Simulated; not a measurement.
Input and command of a calculation (plane waves; scalar-relativistic PAW potentials unless the input names others):

```yaml
crystal:
  lattice:
    - [2.8623092274, 0.0, 0.0]
    - [-1.4311546137, 2.4788325044, 0.0]
    - [0.0, 0.0, 9.319616091]
  atoms:
    - { symbol: Al, position: [0.0, 0.0, 0.148764454] }
    - { symbol: Al, position: [0.0, 0.0, 0.851235546] }
    - { symbol: O, position: [0.3333333333, 0.6666666667, 0.2215798693] }
    - { symbol: O, position: [0.7347430694, 0.4694861389, 0.0] }
    - { symbol: O, position: [0.3333333333, 0.6666666667, 0.7784201307] }
basis:
  ecutwfc: 420
kpoints:
  mp_grid: { grid: [12, 12, 4] }
hamiltonian:
  xc: pbesol
  hubbard: { sites: [{ species: O, l: p, u_eff: -5.0 }] }
scf:
  occupations: { method: gaussian, width: 0.05 }
  max_iter: 75
output:
  forces: true
  eigenvalues: true
  stress: true
```

```bash
dft run input.yaml --threads 1 --pin off --max-ram 2560MiB --backend cpu --events-out ev --progress --plain --runs-dir out
```

Abridged log:
```
Basis set: ecut = 420 eV, 1291 PW (Γ), exchange–correlation on 40×40×128 points (8 copies of the dense FFT grid, shifted against one another)
Bands: 17, of which v1, the nominal top of the filled ones, is band 12 counted from 1 (11 counted from 0)
Symmetry: 4 space group operations
k-points: 129 of 576 (time reversal used)
SCF iter   1: F=—  HF=-2746.996313 eV  |F-HF|=—  |Δ(HF+E_count)|=         —  Δρ=8.90e-2  dr2=5.50e0  ethr=3.10e-3  ⟨swp⟩=7.4  Hψ=15201  notcnv=0
SCF iter   2: F=—  HF=-2744.529042 eV  |F-HF|=—  |Δ(HF+E_count)|=    2.47e0  Δρ=6.43e-2  dr2=1.50e0  ethr=3.10e-3  ⟨swp⟩=3.4  Hψ=6888  notcnv=0  defer=129
SCF iter   3: F=—  HF=-2744.019438 eV  |F-HF|=—  |Δ(HF+E_count)|=   5.10e-1  Δρ=1.64e-2  dr2=1.55e-1  ethr=3.10e-3  ⟨swp⟩=2.2  Hψ=5189  notcnv=0  defer=129
SCF iter   4: F=—  HF=-2743.925014 eV  |F-HF|=—  |Δ(HF+E_count)|=   9.44e-2  Δρ=1.75e-2  dr2=2.37e-1  ethr=6.45e-4  ⟨swp⟩=3.6  Hψ=5200  notcnv=0  defer=129
SCF iter   5: F=—  HF=-2743.856210 eV  |F-HF|=—  |Δ(HF+E_count)|=   6.88e-2  Δρ=1.57e-3  dr2=1.74e-3  ethr=6.45e-4  ⟨swp⟩=2.9  Hψ=4712  notcnv=0  defer=129
SCF iter   6: F=—  HF=-2743.855523 eV  |F-HF|=—  |Δ(HF+E_count)|=   6.87e-4  Δρ=4.68e-4  dr2=6.55e-5  ethr=7.25e-6  ⟨swp⟩=2.4  Hψ=3900  notcnv=0  defer=129
SCF iter   7: F=—  HF=-2743.855488 eV  |F-HF|=—  |Δ(HF+E_count)|=   3.52e-5  Δρ=7.70e-5  dr2=1.37e-6  ethr=2.73e-7  ⟨swp⟩=2.4  Hψ=3518  notcnv=0  defer=129
SCF iter   8: F=-2743.855487 eV  HF=-2743.855487 eV  |F-HF|=9.98e-9  |Δ(HF+E_count)|=   4.48e-7  Δρ=1.39e-5  dr2=4.24e-8  ethr=4.17e-10  ⟨swp⟩=11.8  Hψ=15212  notcnv=0
SCF 1 converged in 8 iterations: F = -2743.855487 eV  dr2 = 4.24e-8
SCF converged after 8 iterations
Free energy (F): -2743.855487 eV
Harris-Foulkes:  -2743.855487 eV  (|F-HF|=9.98e-9)
Internal energy: -2743.855487 eV  (E = F + TS)
E sigma→0 (E₀):  -2743.855487 eV
Fermi energy:    5.171397 eV
--- Forces (eV/Å), atoms counted from 1 ---
  atom   1  Al     0.00000000     0.18775468    -0.30321194
  atom   2  Al     0.00000000     0.18775468     0.30321194
  atom   3  O      0.00000000     0.46986452     1.14292490
  atom   4  O      0.00000000    -1.31527518     0.00000000
  atom   5  O      0.00000000     0.46986452    -1.14292490
--- Stress (GPa, compression-positive) ---
       13.311764       0.000000       0.000000
        0.000000       0.977295       0.000000
        0.000000       0.000000       9.319239
  P = ⅓ Tr σ = 7.8694 GPa (78.694 kbar)
Occupation matrices written to <dir>
```

Question: Find the fault.

Answer: The fault is an enormous or negative U (hamiltonian.hubbard: not typed → {"sites": [{"species": "O", "l": "p", "u_eff": -5.0}]}, the first being the value of the sound run). Setting it back cures it. The run converged all the same, with an energy at zero smearing 1.2 eV/atom below the reference's (the Hamiltonian itself differs), pressure 7.87 GPa, largest force 1.315 eV/Å, gap on the mesh 3.54 eV, so convergence alone doesn't show that an input is right. A reference run from the same start on usual settings converged with pressure 2.70 GPa, largest force 0.973 eV/Å, gap on the mesh 4.82 eV.

It took 21 s on 1 thread of Intel(R) Xeon(R) Platinum 8259CL CPU @ 2.50GHz (Skylake/Cascade Lake) (shared host), peak memory 0.53 GiB.